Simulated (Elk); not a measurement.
An Elk run on ZrS with settings drawn from a wide range, so not all are converged; totals and levels move with the basis, and no second program has checked them. Level of theory: Elk 11.2.3 with local patches, DFT, TB-mBJ exchange potential with LDA correlation, all-electron APW+lo, Dirac cores, scalar-relativistic bands. Elk's input is in atomic units.

Command: `OMP_NUM_THREADS=1 elk` The run took 4.3 min on 1 thread of Arm Neoverse N1, with other jobs on the host, peak memory 0.09 GiB.

```
tasks
  0
  110
  115
  195

xctype
  100 208 12

rgkmax
  5.5

gmaxvr
  18

lmaxapw
  8

lmaxo
  6

lmaxi
  3

nrmtscf
  2.5

nempty
  12

epspot
  1e-05

epsengy
  1e-05

maxscl
  100

swidth
  0.002

stype
  1

lradstp
  4

mixtype
  3

hmaxvr
  4

tforce
  .true.

autolinengy
  .true.

sppath
  './'

avec
  0.00000000000 5.02580870875 5.02580870875
  5.02580870875 0.00000000000 5.02580870875
  5.02580870875 5.02580870875 0.00000000000

atoms
  2
  'Zr.in'
  1
  0.000000000000 0.000000000000 0.000000000000   0.000 0.000 0.000
  'S.in'
  1
  0.500000000000 0.500000000000 0.500000000000   0.000 0.000 0.000

ngridk
  11 11 11
```

Muffin-tin radii in the species files: Zr 2.47, S 2.09 bohr.

The cell comes from COD entry 9008781, which wasn't checked; take it as a given geometry. It differs from other determinations. The listed cell was then made from it by scaling, straining or moving an atom.

Task: What does the run give?

Result: It settled in energy, though the test on the potential was never met; total energy -3858.2590 Ha, charge error 0.0002 e; sphere charges Zr1 37.60, S2 14.34 e; gap none; 100 SCF iterations.
```
Warning(gndstate): failed to reach self-consistency after 100 loops
```
